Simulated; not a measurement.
## BaIn₂: energy from the work of forces and stress

```
CELL_PARAMETERS angstrom
-2.64700 4.31618 4.31637
2.64700 -4.31618 4.31637
2.64700 4.31618 -4.31637
ATOMIC_POSITIONS crystal
Ba 0.70172 0.45172 0.25000
Ba 0.29828 0.54828 0.75000
In 0.72897 0.16052 0.56845
In 0.27103 0.83948 0.43155
In 0.09206 0.16052 0.93155
In 0.90794 0.83948 0.06845
```

Computed with an electronic-structure code, DFT PBE, scalar-relativistic, plane waves, PAW.

Settings: cutoff 420 eV, Γ-centred mesh 8×8×8 on the computed 6-atom cell, Gaussian smearing of 0.10 eV; no spin polarisation.

At the start the stress (GPa, compression positive, xx yy zz yz xz xy) is 0.52 0.29 0.50 0.00 0.00 0.00 and the forces (eV/Å) are Ba1 (0.00, 0.00, -0.01); Ba2 (0.00, 0.00, 0.01); In3 (0.00, -0.03, 0.02); In4 (0.00, 0.03, -0.02); In5 (0.00, 0.03, 0.02); In6 (0.00, -0.03, -0.02). Each variant moves atoms by u and then strains the cell by ε, so an atom ends at (r + u)(1 + ε); shears are tensor components, each standing twice in ε. The starting volume is 197.26 Å³.

Variant 1: strain (xx yy zz yz xz xy, %) 7.64 3.04 0.24 0.00 0.00 1.01, moves (Å) Ba1 (-0.010, -0.027, 0.000); Ba2 (-0.010, -0.027, 0.000); In3 (-0.072, 0.122, -0.141); In4 (0.082, -0.095, -0.104); In5 (0.082, -0.095, 0.104); In6 (-0.072, 0.122, 0.141). There the stress is -2.60 -1.12 -1.54 0.00 0.00 -0.62 GPa and the forces (eV/Å) are Ba1 (-0.03, 0.09, -0.07); Ba2 (-0.03, 0.09, 0.07); In3 (0.14, -0.44, 0.33); In4 (-0.11, 0.36, 0.28); In5 (-0.11, 0.36, -0.28); In6 (0.14, -0.44, -0.33).

Variant 2: strain (xx yy zz yz xz xy, %) -2.64 1.79 -5.78 0.00 0.00 0.00, moves (Å) Ba1 (0.000, 0.000, 0.256); Ba2 (0.000, 0.000, -0.256); In3 (0.000, -0.030, 0.002); In4 (0.000, 0.030, -0.002); In5 (0.000, 0.030, 0.002); In6 (0.000, -0.030, -0.002). There the stress is 5.52 1.78 7.36 0.00 0.00 0.00 GPa and the forces (eV/Å) are Ba1 (0.00, 0.00, -1.18); Ba2 (0.00, 0.00, 1.18); In3 (0.00, -0.18, -0.01); In4 (0.00, 0.18, 0.01); In5 (0.00, 0.18, -0.01); In6 (0.00, -0.18, 0.01).

Variant 3: strain (xx yy zz yz xz xy, %) 6.30 -1.12 9.45 0.00 0.00 0.00, moves (Å) Ba1 (0.000, 0.000, 0.077); Ba2 (0.000, 0.000, -0.077); In3 (0.166, 0.019, -0.052); In4 (0.166, -0.019, 0.052); In5 (-0.166, -0.019, -0.052); In6 (-0.166, 0.019, 0.052). There the stress is -2.46 -0.64 -3.33 0.00 0.00 0.00 GPa and the forces (eV/Å) are Ba1 (0.00, 0.00, -0.07); Ba2 (0.00, 0.00, 0.07); In3 (-0.49, -0.17, 0.16); In4 (-0.49, 0.17, -0.16); In5 (0.49, 0.17, 0.16); In6 (0.49, -0.17, -0.16).

Variant 4: strain (xx yy zz yz xz xy, %) -1.50 -1.27 4.61 0.00 0.00 0.62, moves (Å) Ba1 (0.000, 0.000, 0.128); Ba2 (0.000, 0.000, -0.128); In3 (0.137, -0.070, -0.043); In4 (-0.137, 0.070, 0.043); In5 (-0.137, 0.070, -0.043); In6 (0.137, -0.070, 0.043). There the stress is 1.17 0.46 -0.59 0.00 0.00 0.44 GPa and the forces (eV/Å) are Ba1 (0.00, 0.00, -0.22); Ba2 (0.00, 0.00, 0.22); In3 (-0.25, 0.07, 0.40); In4 (0.25, -0.07, -0.40); In5 (0.25, -0.07, 0.40); In6 (-0.25, 0.07, -0.40).

Problem. Estimate each change of free energy from forces and stresses by the trapezoid rule along the path (r + tu)(1 + tε), t from 0 to 1, and compare with the computed change.

Solution. The derivative of the energy along the path is −F·u(1 + tε) for the atoms and −V σ(1 + tε)⁻¹ : ε for the cell, with F, σ and V taken at t (σ positive in compression; 1 eV/Å³ = 160.2 GPa). Averaging t = 0 and t = 1 gives, in meV per atom:
| variant | work on atoms | work on cell | sum | computed |
| --- | --- | --- | --- | --- |
| 1 | 32.7 | 21.4 | 54.1 | 62.4 |
| 2 | 45.6 | 58.4 | 104.0 | 92.8 |
| 3 | 34.5 | 42.4 | 77.0 | 96.3 |
| 4 | 23.8 | 3.4 | 27.2 | 26.9 |

The rule is exact for a quadratic energy surface and overshoots a term ct³ by c/2, so the difference between the last two columns measures the net anharmonic part along the path (terms of opposite sign can cancel, and the finite basis adds a little): 1 to 20 % here. The largest difference belongs to a path far outside the harmonic range.

Time and hardware: 5 timed runs behind this (PBE single point; inputs of 6 atoms) took 51 s to 2 min of wall time each (median 64 s), on one thread (processor not recorded). The program was a development build.
